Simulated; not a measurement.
NaCrO2:

```
Cr Na O
1.0
     1.49540    0.86337    5.25411
    -1.49540    0.86337    5.25411
     0.00000   -1.72674    5.25411
Cr Na O
1 1 2
Direct
  0.00000 0.00000 0.00000
  0.50000 0.50000 0.50000
  0.73280 0.73280 0.73280
  0.26720 0.26720 0.26720
```

The cell is a database's computed one.

```yaml
Program: an electronic-structure code
Task: relaxation of cell and atoms
Functional: LDA
Potentials_or_basis: built-in PAW
Cutoff: "420 eV (not typed: the program's choice for these potentials)"
k_mesh: 10 × 10 × 10
Occupations: fermi-dirac, width 0.05 eV
Spin: collinear spin, ferromagnetic start
Starting_moments: "[3.0, 0.0, 0.0, 0.0] μB"
```

At the start: volume 10.18 Å³/atom.

**Question.** Where does the relaxation end?

**Answer.** It ends after 7 steps and the volume is 9.70 Å³/atom (-4.6 %); space group R-3m (No. 166, to 0.05 Å); moment 3.00 μB per cell.

The path:
```csv
step,energy change (eV),largest force (eV/Å),volume (Å³)
1,0.0000,0.5388,40.70
2,-0.0506,0.1979,39.66
3,-0.0643,0.0225,38.85
4,-0.0641,0.0006,38.90
5,-0.0562,0.0018,38.90
6,-0.0568,0.0028,38.81
7,-0.0562,0.0029,38.81
```

Final structure:
```
Cr Na O
1.0
     1.47443    0.85126    5.15356
    -1.47443    0.85126    5.15356
     0.00000   -1.70252    5.15356
Cr Na O
1 1 2
Direct
  0.00000 0.00000 0.00000
  0.50000 0.50000 0.50000
  0.73232 0.73232 0.73232
  0.26768 0.26768 0.26768
```

Caveat: the plane-wave basis is chosen anew once the cell has moved, so the energies of steps on either side of that aren't comparable; the pressure holds a Pulay correction of +0.9 GPa for the finite cutoff; a cell with one magnetic atom can't hold antiferromagnetic order, which such compounds often take; the PAW data sets come from PBE, with cores solved anew for the run's functional, which leaves a small shift of forces and pressure.

Run time: the LDA cell relaxation behind this (4 atoms in its input) took 15 s of wall time on 2 threads of AMD EPYC 9R45 (Zen 5), with a peak memory of 0.52 GiB. The command was `dft run input.yaml --threads 2 --pin off --max-ram 5632MiB --backend cpu --events-out ev --progress --plain --runs-dir out`. The host was shared, so the time is rough. The program was a development build.
